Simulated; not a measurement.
# Bands of MnRh

```xyz
2
Lattice="3.0275 0.0000 0.0000 0.0000 3.0275 0.0000 0.0000 0.0000 3.0275" Properties=species:S:1:pos:R:3 pbc="T T T"
Mn    0.0000    0.0000    0.0000
Rh    1.5137    1.5137    1.5137
```

Atoms are numbered in the order listed.

Structure from Materials Project entry mp-417 (possibly hypothetical), not relaxed further.

Other magnetic orders may lie lower; this is the state that the run reached.

Theory: DFT, r2SCAN, all-electron LAPW, scalar-relativistic.

Settings: a Γ-centred 11×11×11 k mesh, Fermi–Dirac smearing of 0.05 eV, basis error target 1 meV/atom, spin-polarised from start moments Mn1 4, Rh2 1 μB, ending with a cell moment of 4.15 μB.

Points in fractions of the reciprocal vectors of this cell: Γ (0, 0, 0), X (0, 0.5, 0), M (0.5, 0.5, 0), R (0.5, 0.5, 0.5). The path joins them by straight lines in the order Γ–X–M–Γ–R–X–R–M; legs that retrace an earlier one aren't tabulated. Energies are in eV from the Fermi level.

List the spin-up levels at X between -8 and 6 eV.

-4.86, -4.45, -3.68, -3.56, -2.46 (×2), -2.08 (×2), -1.90, -0.84, -0.44, 1.15.

List the spin-up levels at M between -8 and 6 eV.

-5.74, -5.33, -4.05 (×2), -1.72, -1.57, -1.12, -0.35, 0.51 (×2), 0.80 (×2).

List the spin-down levels at X between -8 and 6 eV.

-4.77, -3.26, -2.94, -1.96 (×2), -0.69, 0.82, 1.73 (×2), 2.12, 2.73, 4.25.

What is the band gap?

none: bands cross the Fermi level, a metal.

Timing: the run behind this (2 atoms in its input) needed 2.6 min of wall time on one thread of Arm Neoverse N1. Launch command: `dft run input.yaml --threads 1 --pin off --max-ram 3072MiB --backend cpu --events-out ev --progress --plain --runs-dir out`. The host was shared, and the program was a development build.
